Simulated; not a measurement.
Working through a ranking of polymorphs by energy of 2 structures of CsH

With the program, Python API.

At the Python prompt:
```pycon
>>> from dataclasses import dataclass
>>> import warnings
>>> import dft as az
>>> import numpy as np
>>> @dataclass(frozen=True)
... class Options:
...     k_spacing: float = 0.3
...     filling: str = "fixed"
...
>>> cfg = Options()
>>> PHASES = {
...     "Fm-3m": (
...         [[0.0, 3.188, 3.188], [3.188, 0.0, 3.188], [3.188, 3.188, 0.0]],
...         [
...             ("Cs", [0.0, 0.0, 0.0]),
...             ("H", [0.5, 0.5, 0.5]),
...         ],
...     ),
...     "Pm-3m": (
...         [[3.818409, 0.0, 0.0], [0.0, 3.818409, 0.0], [0.0, 0.0, 3.818409]],
...         [
...             ("Cs", [0.0, 0.0, 0.0]),
...             ("H", [0.5, 0.5, 0.5]),
...         ],
...     ),
... }
>>> def build(vectors, sites):
...     crystal = az.Crystal(lattice=az.Lattice.of(vectors))
...     for symbol, position in sites:
...         crystal = crystal.atom(symbol, position)
...     return crystal
...
>>> def run_phase(name, crystal):
...     calc = (
...         crystal.calculation()
...         .functional(az.Functional.PBESOL)
...         .basis(19 * az.Ha)
...         .kpoints(spacing=cfg.k_spacing)  # sampling of the Brillouin zone
...         .occupations(cfg.filling)
...         .stress()
...         .band_table()  # levels at the mesh points
...     )
...     calc = calc.relax(force_tolerance=0.02, cell=True)
...     return calc.run()
...
>>> def volume_per_atom(outcome):
...     return abs(np.linalg.det(outcome.lattice.cell_ang)) / len(outcome.lattice.sites)
...
>>> def gap_ev(outcome):
...     # nan where the run reports no band edges: a metal, overlapping bands, or a gap that is small against the smearing
...     edges = outcome.report.get("band_edges_ev")
...     return edges[1] - edges[0] if edges else float("nan")
...
>>> def pressure_gpa(outcome):
...     return float(np.trace(outcome.report["stress_gpa"]) / 3)
...
>>> warnings.simplefilter("ignore", az.DeckWarning)
>>> phases = {name: build(*cell) for name, cell in PHASES.items()}
>>> done = {name: run_phase(name, crystal) for name, crystal in phases.items()}
>>> energy = {name: o.report["energy_sigma0_ev"] / len(o.lattice.sites) for name, o in done.items()}
>>> lowest = min(energy.values())
>>> rows = [(name, len(o.lattice.sites), 1000 * (energy[name] - lowest), volume_per_atom(o), gap_ev(o), pressure_gpa(o)) for name, o in done.items()]
>>> rows.sort(key=lambda row: row[2])
>>> print("| phase | atoms | dE (meV/atom) | V (A^3/atom) | gap (eV) | P (GPa) |")
| phase | atoms | dE (meV/atom) | V (A^3/atom) | gap (eV) | P (GPa) |
>>> print("| --- | --- | --- | --- | --- | --- |")
| --- | --- | --- | --- | --- | --- |
>>> for row in rows:
...     print(f"| {row[0]} | {row[1]:d} | {row[2]:.1f} | {row[3]:.3f} | {row[4]:.2f} | {row[5]:.2f} |")
...
| Fm-3m | 2 | 0.0 | 30.500 | 2.06 | 0.03 |
| Pm-3m | 2 | 15.2 | 25.824 | 2.54 | 0.00 |
```

By space group at the end of each run: Fm-3m (+0 meV an atom, 30.5 Å³) and Pm-3m (+15 meV an atom, 25.8 Å³).

What to keep in mind:
- Semilocal gaps usually lie well under measured ones.
- Pressure is positive in compression.
- The cells come from databases of deposited and of computed structures, and not all need be stable phases.
- Levels are Kohn-Sham eigenvalues on this mesh, without spin-orbit coupling.
- The ranking holds among these structures alone, at zero temperature; the ground state may be another structure. Differences under 10 to 15 meV an atom lie within the error of mesh and functional.
- Finished in 11 s on 1 thread of Arm Neoverse V2 (shared host), peak memory 0.39 GiB.
